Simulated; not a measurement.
Ba2SrP2O8 — quadrupolar parameters

The cell is a computed structure from the Materials Project (it need not be an observed phase), atoms as given.

Space group R-3m:H (No. 166); a = 5.6131, c = 21.0824 Å, γ = 120.00°.

| site | Wyckoff | site symmetry | x | y | z |
| --- | --- | --- | --- | --- | --- |
| Ba | 6c | 3m | 0.0000 | 0.0000 | 0.2086 |
| Sr | 3a | -3m | 0.0000 | 0.0000 | 0.0000 |
| P | 6c | 3m | 0.0000 | 0.0000 | 0.4039 |
| O6 | 18h | .m | 0.3037 | 0.1518 | 0.4288 |
| O12 | 6c | 3m | 0.0000 | 0.0000 | 0.3307 |

One atom of each set is listed; the run and its k-mesh use a cell of 13 atoms with edges of 7.74, 7.74, 7.74 Å.

Computed with an electronic-structure code: DFT, LDA, plane waves and PAW, scalar-relativistic, 420 eV cutoff, Γ-centred 5×5×5 k-points, Fermi–Dirac smearing 0.02 eV.

V_zz is the principal component of the electric field gradient with the largest magnitude, η = (V_xx − V_yy)/V_zz and C_Q = eQV_zz/h.

¹³⁵Ba: I = 3/2, Q = 153.0 mb; ⁸⁷Sr: I = 9/2, Q = 305.0 mb; ¹⁷O: I = 5/2, Q = -25.58 mb. Quadrupole moments are those of Pyykkö's year-2017 table.

```json
{"site": "Ba", "atoms": "2", "first shell": "10 O at 2.58–2.97 Å", "V_xx, V_yy, V_zz (10²¹ V/m²)": "2.08, 2.08, -4.16", "η": "0.00", "C_Q (MHz)": "-15.4"}
{"site": "Sr", "atoms": "1", "first shell": "6 O at 2.68 Å", "V_xx, V_yy, V_zz (10²¹ V/m²)": "3.69, 3.69, -7.39", "η": "0.00", "C_Q (MHz)": "-54.5"}
{"site": "P", "atoms": "2", "first shell": "4 O at 1.54–1.57 Å", "V_xx, V_yy, V_zz (10²¹ V/m²)": "0.46, 0.46, -0.92", "η": "0.00", "C_Q (MHz)": "–"}
{"site": "O6", "atoms": "6", "first shell": "1 P at 1.57 Å; also 1 Sr at 2.68 Å, 3 Ba at 2.88–2.97 Å", "V_xx, V_yy, V_zz (10²¹ V/m²)": "-3.08, -4.65, 7.73", "η": "0.20", "C_Q (MHz)": "-4.78"}
{"site": "O12", "atoms": "2", "first shell": "1 P at 1.54 Å; also 1 Ba at 2.58 Å, 3 Sr at 3.24 Å", "V_xx, V_yy, V_zz (10²¹ V/m²)": "-3.91, -3.91, 7.82", "η": "0.00", "C_Q (MHz)": "-4.84"}
```

An axis of threefold or higher order runs through Ba, Sr, P and O12, so V_zz lies along it and η is zero. At O6 V_zz points along its bond to P (within 1°).

P has no stable isotope with a ground-state quadrupole moment in the table, so no C_Q is given.

At this cell the LDA pressure is -8 GPa, so with LDA the cell would shrink if it were relaxed. The largest force is 0.3 eV/Å, so the atoms aren't at the calculated equilibrium and relaxing them would move these values. Without spin–orbit coupling (the program notes it for Ba and Sr) the gradients can shift by some per cent, and by up to a factor of two, as the program warns.

The run took 12 s of wall time (12 s of CPU time) and 0.64 GiB at its peak, on 1 thread of Intel Xeon 6975P-C (Granite Rapids) (x86_64; 2 cores open to the job, memory cap 2.5 GiB, no GPU), a shared host with a load of 0.4 a core.
